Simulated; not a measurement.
Input and command of a calculation (plane waves; scalar-relativistic PAW potentials unless the input names others):

```yaml
crystal:
  lattice:
    - [3.1832085602, 0.0, 0.0]
    - [-1.5916042801, 2.7567394786, 0.0]
    - [0.0, 0.0, 23.66876325]
  atoms:
    - { symbol: W, position: [0.3414272863, 0.6792807311, 0.6363710788] }
    - { symbol: W, position: [0.6666825644, 0.3364132766, 0.3620317771] }
    - { symbol: S, position: [0.318448482, 0.6421220657, 0.296745925] }
    - { symbol: S, position: [0.6591192708, 0.3239800936, 0.5709947535] }
    - { symbol: S, position: [0.3398892986, 0.6777264458, 0.4313547469] }
    - { symbol: S, position: [0.6744330979, 0.3404773872, 0.7025017187] }
basis:
  ecutwfc: 420
kpoints:
  mp_grid: { grid: [12, 12, 2] }
hamiltonian:
  xc: pbesol
scf:
  occupations: { method: fermi_dirac, width: 0.3 }
  n_extra_bands: 0
  max_iter: 100
output:
  forces: true
  eigenvalues: true
  stress: true
```

```bash
dft run input.yaml --threads 2 --pin off --max-ram 5120MiB --backend cpu --events-out ev --progress --plain --runs-dir out
```

**Question.** What will the program do with this input?

**Answer.** The program refuses it, because of too few bands (scf.n_extra_bands: not typed → 0). Also changed, but not at fault: scf.occupations: {"method": "gaussian", "width": 0.05} → {"method": "fermi_dirac", "width": 0.3}. With the sound run's settings it is accepted.

Abridged log:
```
Error: inconsistent input (scf.n_extra_bands, scf.occupations.method): n_bands = 26 leaves no empty band above the 26 bands per channel that the deck's 52 electrons occupy, and the occupations search for the Fermi level (a smearing at a finite width, or tetrahedra): a level found among occupied bands alone can fill a metal as an insulator; raise scf.n_extra_bands until at least 27 bands are solved (omitted, it auto-derives to 37) (see scf.n_extra_bands in the input reference)
```

Cost: 1 run of about 0.0078 core-minutes, on Intel Xeon Processor @ 2.50GHz (Skylake/Cascade Lake) (shared hosts).